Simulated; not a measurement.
Runs of the program on YC2. Symmetry: I4/mmm, No. 139, tetragonal system. Conventional cell: a = 3.677 Å, b = 3.677 Å, c = 6.188 Å, α = 90.00°, β = 90.00°, γ = 90.00°. Y (site symmetry 4/mmm) is surrounded by 10 C at 2.44 to 2.68 Å. Around C (site symmetry 4mm) lie 1 C at 1.30 Å.

```csv
task,level,U,cell,cutoff (eV),hubbard projectors,double counting,points for each segment of the path,gap on the mesh (eV),pressure (GPa),relaxed volume (Å³/atom),largest force (eV/Å)
projected density of states,PBEsol+U,Y d U = 3 eV,as given,420,ortho-atomic (the default),fll (the default),-,none,(a),-,0.36
relaxation of cell and atoms,PBEsol+D3(BJ),-,relaxed,420,-,-,-,none,0.0,13.14,-
band structure,r2SCAN+U,Y d U = 1 eV,as given,500,ortho-atomic (the default),fll (the default),14,none,0.5,-,0.28
relaxation of cell and atoms,r2SCAN+D3(BJ)+ATM,-,relaxed,500,-,-,-,none,0.0,13.80,-
band structure,r2SCAN+U,Y d U = 3 eV,as given,500,ortho-atomic (the default),fll (the default),14,none,(b),-,0.16
relaxation of cell and atoms,r2SCAN+rVV10,-,relaxed,500,-,-,-,none,0.0,13.80,-
band structure,r2SCAN+U,Y d U = 5 eV,as given,500,ortho-atomic (the default),fll (the default),14,none,5.1,-,0.12
projected density of states,PBEsol+U,Y d U = 2 eV,as given,420,ortho-atomic (the default),fll (the default),-,none,-1.4,-,0.28
```

Alike in all rows: potentials or basis built-in PAW; no spin polarisation; k mesh 10 × 10 × 10; smearing fermi-dirac 0.05 eV.

Task: Fill in the values left out.

Result: (a) -0.2; (b) 2.7.

Caveats: the PAW data sets come from PBE, with cores solved anew for the run's functional, which leaves a small shift of forces and pressure; U without spin polarisation on a metal has little footing (some runs); the U is typed as a test and isn't derived for this compound (some runs); the plane-wave basis is chosen anew once the cell has moved, so the energies of steps on either side of that aren't comparable (some runs); pairwise dispersion overbinds metals, which lowers pressure and volume (some runs); the density of states is complete only up to the lowest level of the last band computed (some runs).

A k mesh can miss the band edges, and the runs leave out spin-orbit coupling on Y.

A gap of «none» marks a metal or a gap under the smearing width.

Not every run made on this cell is shown here.

Run times: 8 timed runs behind this (inputs of 3 atoms) took 6.5 to 30 s of wall time each (median 7.6 s), on 2 threads of various Arm Neoverse and Intel Xeon processors. Of these: PBEsol+D3(BJ) cell relaxation, 7.3 s; r2SCAN+U band structure (3 runs), 7.1 to 8.2 s each. Launch command: `dft run input.yaml --threads 2 --pin off --max-ram 5632MiB --backend cpu --events-out ev --progress --plain --runs-dir out`. This isn't a like-for-like benchmark. The hosts were shared, and the program was a development build.
